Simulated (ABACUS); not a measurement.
Crystal: BP.

```
CELL_PARAMETERS angstrom
3.18832 0.00000 0.00000
-1.59416 2.76116 0.00000
0.00000 0.00000 5.29007
ATOMIC_POSITIONS crystal
P 0.33333 0.66667 0.37459
P 0.66667 0.33333 0.87459
B 0.33333 0.66667 0.00041
B 0.66667 0.33333 0.50041
```

Measurements of this composition are mostly on another form, of space group No. 216.

* Program: ABACUS 3.10.1
* Task: single point
* Functional: PBE
* Potentials or basis: PseudoDojo NC SR 0.4.1 PBE standard
* Cutoff: 1034 eV
* Density cutoff: 4136 eV
* Basis: plane waves
* k mesh: 10 × 10 × 5
* Occupations: fermi-dirac, width 0.05 eV
* Spin: no spin polarisation

On this cell: pressure 1.5 GPa; largest force 0.005 eV/Å; band gap on the k mesh 1.18 eV, indirect (least direct gap 2.75 eV).

The same run follows on a disturbed copy (atoms moved at random, drawn with an rms of 0.05 Å):

```
P B
1.0
     3.18832    0.00000    0.00000
    -1.59416    2.76116    0.00000
     0.00000    0.00000    5.29007
P B
2 2
Direct
  0.32402 0.66272 0.37485
  0.66348 0.33702 0.88026
  0.32937 0.66550 0.00732
  0.67189 0.33447 0.50038
```

Task: What changes?

Result: The energy moves by +7.8 meV/atom; pressure 1.7 GPa; largest force 0.894 eV/Å; band gap on the k mesh 1.00 eV, indirect (least direct gap 2.47 eV).

Forces on the atoms (eV/Å):
```
P    0.710  0.291  0.458
P    0.150 -0.246 -0.354
B   -0.127  0.209 -0.475
B   -0.733 -0.254  0.371
```

Stress tensor (GPa, compression positive):
```
 2.30  0.77 -0.90
 0.77  1.02 -0.08
-0.90 -0.08  1.84
```

Caveats: there are fewer bands than atomic start orbitals, so a level may be missed at k points of high symmetry; an odd mesh through Γ misses points on the zone boundary, where band edges often lie.

Cost: of two timed runs behind this (PBE single point; inputs of 4 atoms), the shorter needed 7.8 s of wall time and the longer 45 s, on 4 MPI ranks of Intel Xeon Platinum 8488C (Sapphire Rapids). Launch command: `OMP_NUM_THREADS=1 mpirun -np 4 abacus > log`. The hosts were shared with other jobs, which can slow a run.
